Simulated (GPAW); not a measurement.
The system is Cu.

```
Cu
1.0
    -1.45399    1.46431    1.37398
     1.44871   -1.46799    1.37231
     1.42515    1.43915   -1.37783
Cu
1
Direct
  0.00000 0.00000 0.00000
```

This isn't the form of Cu at room conditions, which is fcc.

The cell isn't the ideal one: cell sheared at random, sigma 0.01, atoms nudged by 0.01 Å.

```yaml
Program: GPAW 26.7.0
Task: relaxation of cell and atoms
Functional: PBEsol
Dispersion: D3
Potentials_or_basis: PAW data sets generated in the run's folder for this functional
Cutoff: 600 eV
Basis: pw
k_mesh: 8 × 8 × 8
Occupations: fermi-dirac, width 0.05 eV
Spin: no spin polarisation
```

At the start: pressure -6.7 GPa; volume 11.46 Å³/atom.

Problem. How do energy, volume and symmetry change on relaxing?

Solution. Over 21 steps the energy falls by 59.4 meV/atom and the volume is 11.02 Å³/atom (-3.8 %); space group Fm-3m (No. 225, to 0.05 Å).

Step by step:
```
step  energy change (eV)  largest force (eV/Å)  pressure (GPa)  volume (Å³)
   1              0.0000                0.0000           -6.69        11.46
   2             -0.0075                0.0000           -3.54        11.22
   3             -0.0104                0.0000            0.55        10.96
   4             -0.0107                0.0000            0.41        10.97
   5              0.0987                0.0000           -4.27        11.83
   6             -0.0176                0.0000           -2.06        11.13
   7             -0.0198                0.0000           -2.39        11.16
   8             -0.0218                0.0000           -1.67        11.12
   9             -0.0251                0.0000           -0.34        11.04
  10             -0.0303                0.0000            1.39        10.94
  11             -0.0338                0.0000            1.27        10.94
  12             -0.0383                0.0000           -0.24        11.04
  13             -0.0411                0.0000           -1.10        11.09
  14             -0.0432                0.0000           -1.37        11.11
  15             -0.0491                0.0000           -1.65        11.11
  16              0.0022                0.0000           -0.76        11.21
  17             -0.0542                0.0000           -1.28        11.09
  18             -0.0554                0.0000           -0.75        11.06
  19             -0.0592                0.0000            0.53        10.99
  20             -0.0593                0.0000            0.06        11.02
  21             -0.0594                0.0000           -0.01        11.02
```

Final structure:
```yaml
crystal:
  lattice:
    - [-1.21016, 1.79319, 1.25121]
    - [1.20882, -1.79256, 1.24549]
    - [1.29086, 1.73699, -1.24835]
  atoms:
    - { symbol: Cu, position: [0.00000, 0.00000, 0.00000] }
```

Caveat: the k mesh is coarse (spacing up to 0.40 Å⁻¹), so the values aren't converged; with this Cu data set, volumes or pressures lay over 1.5 % or 2 GPa off other programs in two to four cells of ten; the real-space grid changes only in steps as the cell moves; pairwise dispersion overbinds metals, which lowers pressure and volume.

Run time: the PBEsol+D3 cell relaxation behind this needed 6.5 min (wall time) on one thread of Arm Neoverse V2. The host was shared with other jobs, which can slow a run.
